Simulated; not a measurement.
# NbC (Niobocarbide) under changes of volume

One of the cells (11.158 Å³/atom); the others are scaled copies at fixed shape and fractional positions:

```
CELL_PARAMETERS angstrom
0.00000 2.23455 2.23455
2.23455 0.00000 2.23455
2.23455 2.23455 0.00000
ATOMIC_POSITIONS crystal
Nb 0.00000 0.00000 0.00000
C 0.50000 0.50000 0.50000
```

- Program: an electronic-structure code
- Functional: PBE
- Potentials or basis: all-electron LAPW, scalar-relativistic
- Cutoff: 311 eV (chosen from the basis error)
- Basis error allowed: 0.0005 eV/atom
- k mesh: 10 × 10 × 10
- Occupations: fermi-dirac, width 0.05 eV
- Spin: no spin polarisation

```csv
volume (Å³/atom),energy over the lowest point (meV/atom),pressure (GPa)
10.488,57.05,25.3
10.711,27.66,17.1
10.934,9.04,9.8
11.158,0.14,3.2
11.381,0.00,-2.8
11.604,?,?
11.827,22.62,-13.0
```

What does the run at 11.604 Å³/atom give?

Energy over the lowest point 7.75 meV/atom; pressure -8.2 GPa.

Worked out: A Birch-Murnaghan fit of order 3 (a polynomial in V^(-2/3)) to the other rows has its minimum at 11.27 Å³/atom with B0 = V·E''(V) = 301 GPa and B' = 4.3. It gives 7.76 meV/atom at 11.604 Å³/atom, against the run's 7.75, and -dE/dV = -8.2 GPa, against -8.2.

Energies are extrapolated to zero smearing.

Timing: 7 timed runs behind this (PBE single point; inputs of 2 atoms) took 7.6 to 11 s of wall time each (median 9.2 s), on one thread of Arm Neoverse V1. Launch command: `dft run input.yaml --threads 1 --pin off --max-ram 3072MiB --backend cpu --events-out ev --progress --plain --runs-dir out`. The hosts were shared, so the times are rough. The program was a development build.
